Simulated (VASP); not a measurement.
# CrAgS2 (R3m) in VASP: settings compared

One crystal, CrAgS2, is run at these levels: PBE, PBEsol; tasks: single point.

Program: VASP 6.6.1. These are calculated values, not measurements. Logs are shortened: lines on timing, memory, paths and dates and some standing lists are left out, and cuts for length are marked.

## Step 1: The crystal as given

It takes space group R3m (No. 160, trigonal). The conventional cell has a = 3.497 Å, b = 3.497 Å, c = 20.481 Å, α = 90.00°, β = 90.00°, γ = 120.00°. Ag (site symmetry 3m) has 4 S at 2.36 to 2.71 Å as nearest neighbours. Cr (site symmetry 3m) has 6 S at 2.39 to 2.45 Å as nearest neighbours. Around S (site symmetry 3m) lie 3 Cr at 2.45 Å and 3 Ag at 2.71 Å. S (site symmetry 3m) is surrounded by 1 Ag at 2.36 Å and 3 Cr at 2.39 Å.

## Step 2: Single point, PBE, collinear spin, ferromagnetic start

Input file INCAR:

```
ALGO     = Normal         # electronic algorithm
EDIFF    = 1E-7           # SCF threshold, eV
ENCUT    = 520            # plane-wave cutoff, eV
GGA      = PE             # functional
ISIF     = 2              # what is computed and relaxed
ISMEAR   = -1             # smearing method
ISPIN    = 2              # spin polarisation
LASPH    = True           # aspherical terms in the spheres
LCHARG   = False          # write CHGCAR
LMAXMIX  = 4              # l up to which the mixer works
LORBIT   = 11             # projections on sites
LREAL    = False          # projectors in reciprocal space
LWAVE    = False          # write WAVECAR
MAGMOM   = 0 3 0 0        # initial moments
NBANDS   = 30             # bands
NELM     = 120            # most SCF steps
PREC     = Accurate       # precision mode
SIGMA    = 0.05           # smearing width, eV
```

Input file KPOINTS:

```
k-points
0
Gamma
  9 9 9
```

Input file POSCAR:

```
CrAgS2
1.0
    1.7487000000      1.0096124157      6.8270000000
   -1.7487000000      1.0096124157      6.8270000000
    0.0000000000     -2.0192248315      6.8270000000
Ag Cr S
1 1 2
Direct
    0.8440000000      0.8440000000      0.8440000000
    0.0000000000      0.0000000000      0.0000000000
    0.2659000000      0.2659000000      0.2659000000
    0.7287000000      0.7287000000      0.7287000000
```

Potentials or basis: VASP PAW PBE potentials, release 64 (Ag, Cr_pv, S).

Command:

```console
$ cat potpaw_PBE.64/Ag/POTCAR potpaw_PBE.64/Cr_pv/POTCAR potpaw_PBE.64/S/POTCAR > POTCAR
$ mpirun -np 1 vasp_std > vasp.out
```

OUTCAR:

```text
EDIFF = 1E-7
   ENCUT = 520
   GGA = PE
   ISIF = 2
   ISMEAR = -1
   ISPIN = 2
   LASPH = True
   LORBIT = 11
   LREAL = False
   NELM = 120
   PREC = Accurate

 ion  position               nearest neighbor table
   1  0.844  0.844  0.844-   4 2.36   3 2.71   3 2.71   3 2.71   2 3.20
   2  0.000  0.000  0.000-   4 2.39   4 2.39   4 2.39   3 2.45   3 2.45   3 2.45   1 3.20
   3  0.266  0.266  0.266-   2 2.45   2 2.45   2 2.45   1 2.71   1 2.71   1 2.71
   4  0.729  0.729  0.729-   1 2.36   2 2.39   2 2.39   2 2.39

  LATTYP: Found a trigonal (rhomboedric) cell.
 ALAT       =     7.1193537572
 COS(alpha) =     0.8793355135

  Lattice vectors:

 A1 = (   1.7487000000,   1.0096124157,   6.8270000000)
 A2 = (  -1.7487000000,   1.0096124157,   6.8270000000)
 A3 = (   0.0000000000,  -2.0192248315,   6.8270000000)

Analysis of symmetry for initial positions (statically):
=====================================================================
 Subroutine PRICEL returns:
 Original cell was already a primitive cell.

 Routine SETGRP: Setting up the symmetry group for a
 trigonal (rhombohedral) supercell.

 Subroutine GETGRP returns: Found  6 space group operations
 (whereof  6 operations were pure point group operations)
 out of a pool of 12 trial point group operations.

The static configuration has the point symmetry C_3v.

Analysis of symmetry for dynamics (positions and initial velocities):
=====================================================================
 Subroutine PRICEL returns:
 Original cell was already a primitive cell.

 Routine SETGRP: Setting up the symmetry group for a
 trigonal (rhombohedral) supercell.

 Subroutine GETGRP returns: Found  6 space group operations
 (whereof  6 operations were pure point group operations)
 out of a pool of 12 trial point group operations.

The dynamic configuration has the point symmetry C_3v.

Analysis of structural, dynamic, and magnetic symmetry:
=====================================================================
 Subroutine PRICEL returns:
 Original cell was already a primitive cell.

 Routine SETGRP: Setting up the symmetry group for a
 trigonal (rhombohedral) supercell.

 Subroutine GETGRP returns: Found  6 space group operations
 (whereof  6 operations were pure point group operations)
 out of a pool of 12 trial point group operations.

The overall configuration has the point symmetry C_3v.

 Subroutine INISYM returns: Found  6 space group operations
 (whereof  6 operations are pure point group operations),
 and found     1 'primitive' translations

----------------------------------------------------------------------------------------

                                     Primitive cell

  volume of cell :      72.3188

  direct lattice vectors                    reciprocal lattice vectors
     1.748700000  1.009612416  6.827000000     0.285926688  0.165079851  0.048825741
    -1.748700000  1.009612416  6.827000000    -0.285926688  0.165079851  0.048825741
     0.000000000 -2.019224831  6.827000000     0.000000000 -0.330159701  0.048825741

  length of vectors
     7.119353757  7.119353757  7.119353757     0.333750477  0.333750477  0.333750477

  position of ions in fractional coordinates (direct lattice)
     0.844000000  0.844000000  0.844000000
     0.000000000  0.000000000  0.000000000
     0.265900000  0.265900000  0.265900000
     0.728700000  0.728700000  0.728700000

  ion indices of the primitive-cell ions
   primitive index   ion index
                 1           1
                 2           2
                 3           3
                 4           4

----------------------------------------------------------------------------------------

 KPOINTS: k-points

Automatic generation of k-mesh.
 Grid dimensions read from file:
 generate k-points for:    9    9    9

 Generating k-lattice:

  Cartesian coordinates                     Fractional coordinates (reciprocal lattice)
     0.031769632  0.018342206  0.005425082     0.111111111  0.000000000  0.000000000
    -0.031769632  0.018342206  0.005425082     0.000000000  0.111111111  0.000000000
     0.000000000 -0.036684411  0.005425082     0.000000000  0.000000000  0.111111111

  Length of vectors
     0.037083386  0.037083386  0.037083386

  Shift w.r.t. Gamma in fractional coordinates (k-lattice)
     0.000000000  0.000000000  0.000000000

 Subroutine IBZKPT returns following result:
 ===========================================

 Found     85 irreducible k-points:

 Following reciprocal coordinates:
            Coordinates               Weight
  0.000000  0.000000  0.000000      1.000000
  0.111111 -0.000000  0.000000      6.000000
  0.222222 -0.000000  0.000000      6.000000
  0.333333  0.000000 -0.000000      6.000000
  0.444444 -0.000000  0.000000      6.000000
  0.111111  0.111111  0.000000      6.000000
[... 16 lines left out ...]
 -0.333333  0.333333  0.000000      6.000000
  0.444444  0.444444  0.000000      6.000000
 [... further k-points ...]
   k-points           NKPTS =     85   k-points in BZ     NKDIM =     85   number of bands    NBANDS=     30
   number of dos      NEDOS =    301   number of ions     NIONS =      4
   total plane-waves  NPLWV = 157464
   dimension x,y,z NGX =    54 NGY =   54 NGZ =   54
   dimension x,y,z NGXF=   108 NGYF=  108 NGZF=  108
   ions per type =               1   1   2
   NGX,Y,Z   is equivalent  to a cutoff of  12.61, 12.61, 12.61 a.u.
   NGXF,Y,Z  is equivalent  to a cutoff of  25.22, 25.22, 25.22 a.u.
 SYSTEM =  unknown system
   PREC   = accura    normal or accurate (medium, high low for compatibility)
   ISTART =      0    job   : 0-new  1-cont  2-samecut
   ICHARG =      2    charge: 1-file 2-atom 10-const
   ISPIN  =      2    spin polarized calculation?
   LNONCOLLINEAR =      F non collinear calculations
   LSORBIT =      F    spin-orbit coupling
   LASPH  =      T    aspherical Exc in radial PAW
   ENCUT  =  520.0 eV  38.22 Ry    6.18 a.u.  13.24 13.24 13.24*2*pi/ulx,y,z
   NELM   =    120;   NELMIN=  2; NELMDL= -5     # of ELM steps
   EDIFF  = 0.1E-06   stopping-criterion for ELM
   LREAL  =      F    real-space projection
   EDIFFG = 0.1E-05   stopping-criterion for IOM
   NSW    =      0    number of steps for IOM
   IBRION =     -1    ionic relax: 0-MD 1-quasi-New 2-CG
   NFREE  =      0    steps in history (QN), initial steepest desc. (CG)
   ISIF   =      2    stress and relaxation
   ISYM   =      2    0-nonsym 1-usesym 2-fastsym
   POTIM  = 0.5000    time-step for ionic-motion
   TEBEG  =    0.0;   TEEND  =   0.0 temperature during run
   PSTRESS=    0.0 pullay stress
   NELECT =      35.0000    total number of electrons
   NUPDOWN=      -1.0000    fix difference up-down
   EMIN   =  10.00;   EMAX   =-10.00  energy-range for DOS
   EFERMI =   0.00;   METHOD = LEGACY
   ISMEAR =    -1;   SIGMA  =   0.05  broadening in eV -4-tet -1-fermi 0-gaus
   EFERMI_NEDOS =   21; number of points for ismear=-14 and -15
   IALGO  =     38    algorithm
   IMIX   =      4    mixing-type and parameters
     AMIX     =   0.40;   BMIX     =  1.00
     AMIX_MAG =   1.60;   BMIX_MAG =  1.00
  volume/ion in A,a.u.               =      18.08       122.01
  Fermi-wavevector in a.u.,A,eV,Ry     =   1.285327  2.428917 22.477733  1.652067
  Thomas-Fermi vector in A             =   2.417468
   LORBIT       =     11    0 simple, 1 ext, 2 COOP (PROOUT), +10 PAW based schemes
   GGA     = PE    functional components
   LHFCALC =     F    Hartree Fock is set to
   AEXX    =    0.0000 exact exchange contribution
   IVDW    =     0    specifies the selected vdW correction
   LEPSILON=     F    determine dielectric tensor
   LRPA    =     F    only Hartree local field effects (RPA)
 spin polarized calculation
  energy-cutoff  :      520.00
  volume of cell :       72.32
 maximum number of plane-waves:      1987
 NGX is ok and might be reduce to    54
   NGX = 27   NGY = 27   NGZ = 27

 number of electron      34.9999998 magnetization       2.9999672

 Free energy of the ion-electron system (eV)
  ---------------------------------------------------
  ext. energy  EPLUGINS =         0.00000000
  ---------------------------------------------------
  free energy    TOTEN  =       -22.39101936 eV

  energy without entropy =      -22.39099687  energy(sigma->0) =      -22.39100811

 E-fermi :   6.4872     XC(G=0): -10.6532

 val. band max:        6.0918450600   @ k =  -0.1111   0.1111   0.0000
 cond. band min:       6.8412956348   @ k =  -0.4444  -0.4444   0.1111
 fundamental gap:      0.7494505748
 Fermi energy:         6.4871714336

 spin component 1

 k-point     1 :       0.0000    0.0000    0.0000
  band No.  band energies     occupation
      1     -37.9513      1.00000
      2     -37.9172      1.00000
      3     -37.9172      1.00000
      4      -8.0041      1.00000
      5      -6.5910      1.00000
      6      -0.2677      1.00000
[... 21 lines left out ...]
     28      16.0757      0.00000
     29      16.2642      0.00000

 k-point     2 :       0.1111   -0.0000    0.0000
  band No.  band energies     occupation
      1     -37.9508      1.00000
      2     -37.9204      1.00000
      3     -37.9180      1.00000
      4      -7.8747      1.00000
      5      -6.5466      1.00000
      6      -0.1193      1.00000
[... 696 lines left out ...]
 k-point    24 :       0.4444    0.4444    0.0000
  band No.  band energies     occupation
      1     -37.9474      1.00000
      2     -37.9436      1.00000
      3     -37.9238      1.00000
      4      -6.5619      1.00000
      5      -6.3189      1.00000
      6      -0.1346      1.00000
[... 21 lines left out ...]
     28      15.7053      0.00000
     29      16.5836      0.00000

 [... further k-points ...]

 spin component 2

 k-point     1 :       0.0000    0.0000    0.0000
  band No.  band energies     occupation
      1     -35.0892      1.00000
      2     -35.0027      1.00000
      3     -35.0027      1.00000
      4      -7.9502      1.00000
      5      -6.6165      1.00000
      6      -0.0064      1.00000
[... 21 lines left out ...]
     28      16.1735      0.00000
     29      16.7425      0.00000

 k-point     2 :       0.1111   -0.0000    0.0000
  band No.  band energies     occupation
      1     -35.0886      1.00000
      2     -35.0066      1.00000
      3     -35.0036      1.00000
      4      -7.8248      1.00000
      5      -6.5713      1.00000
      6       0.1365      1.00000
[... 696 lines left out ...]
 k-point    24 :       0.4444    0.4444    0.0000
  band No.  band energies     occupation
      1     -35.0840      1.00000
      2     -35.0347      1.00000
      3     -35.0104      1.00000
      4      -6.5659      1.00000
      5      -6.3317      1.00000
      6       0.0800      1.00000
[... 21 lines left out ...]
     28      16.1513      0.00000
     29      16.7563      0.00000

 [... further k-points ...]

 [bands above 29 left out]

------------------------ aborting loop because EDIFF is reached ----------------------------------------

  FORCE on cell =-STRESS in cart. coord.  units (eV):
  Direction    XX          YY          ZZ          XY          YZ          ZX
  --------------------------------------------------------------------------------------
  -------------------------------------------------------------------------------------
  Total        0.4703640      0.4703640      0.4396306      0.0000000     -0.0000000      0.0000000
  in kB       10.4206183     10.4206183      9.7397387      0.0000000     -0.0000000      0.0000000
  external PRESSURE =      10.1936585 kB  Pullay stress =       0.0000000 kB

 VOLUME and BASIS-vectors are now :
 -----------------------------------------------------------------------------
  energy-cutoff  :      520.00
  volume of cell :       72.32
      direct lattice vectors                 reciprocal lattice vectors
     1.748700000  1.009612416  6.827000000     0.285926688  0.165079851  0.048825741
    -1.748700000  1.009612416  6.827000000    -0.285926688  0.165079851  0.048825741
     0.000000000 -2.019224831  6.827000000     0.000000000 -0.330159701  0.048825741

 POSITION                                       TOTAL-FORCE (eV/Angst)
 -----------------------------------------------------------------------------------
      0.00000     -0.00000     17.28596         0.000000     -0.000000      0.390355
      0.00000      0.00000      0.00000         0.000000      0.000000     -0.079919
      0.00000     -0.00000      5.44590         0.000000     -0.000000      0.218736
      0.00000     -0.00000     14.92450         0.000000      0.000000     -0.529173
 -----------------------------------------------------------------------------------
    total drift:                               -0.000000     -0.000000     -0.000223

  FREE ENERGIE OF THE ION-ELECTRON SYSTEM (eV)
  ---------------------------------------------------
  free  energy   TOTEN  =       -22.3910193553 eV

  energy  without entropy=      -22.3909968700  energy(sigma->0) =      -22.39100811

 total charge

# of ion       s       p       d       tot
------------------------------------------
    1        0.330   0.237   9.242   9.809
    2        0.278   6.274   4.083  10.635
    3        1.330   2.390   0.000   3.720
    4        1.326   2.407   0.000   3.733
--------------------------------------------------
tot          3.263  11.308  13.326  27.897

 magnetization (x)

# of ion       s       p       d       tot
------------------------------------------
    1        0.012   0.006   0.001   0.018
    2        0.039   0.035   2.804   2.878
    3        0.000  -0.033   0.000  -0.033
    4       -0.005  -0.071   0.000  -0.076
--------------------------------------------------
tot          0.046  -0.063   2.804   2.787
```

Wall time 12 min (1 thread of Intel Xeon 6975P-C (Granite Rapids), shared host); peak memory 0.7 GiB.

What came out:

| Quantity | Value |
| --- | --- |
| Free energy | -22.3910 eV |
| Pressure | 1.0 GPa |
| Largest force | 0.529 eV/Å |
| Band gap on the k mesh | 0.75 eV, indirect (least direct gap 0.89 eV) |
| Net moment | 3.00 μB per cell |
| Site moments | Ag +0.02; Cr +2.88; S -0.03, -0.08 μB |
| Valence electrons inside the program's atomic spheres | Ag 9.81; Cr 10.63; S 3.72, 3.73 |

Forces in eV/Å, atoms in the order of the input:
```
Ag   0.000  0.000  0.390
Cr   0.000  0.000 -0.080
S    0.000  0.000  0.219
S    0.000  0.000 -0.529
```

Caveat: an odd mesh through Γ misses points on the zone boundary, where band edges often lie; a cell with one magnetic atom can't hold antiferromagnetic order, which such compounds often take.

(Part 1 of 2 ends here.)
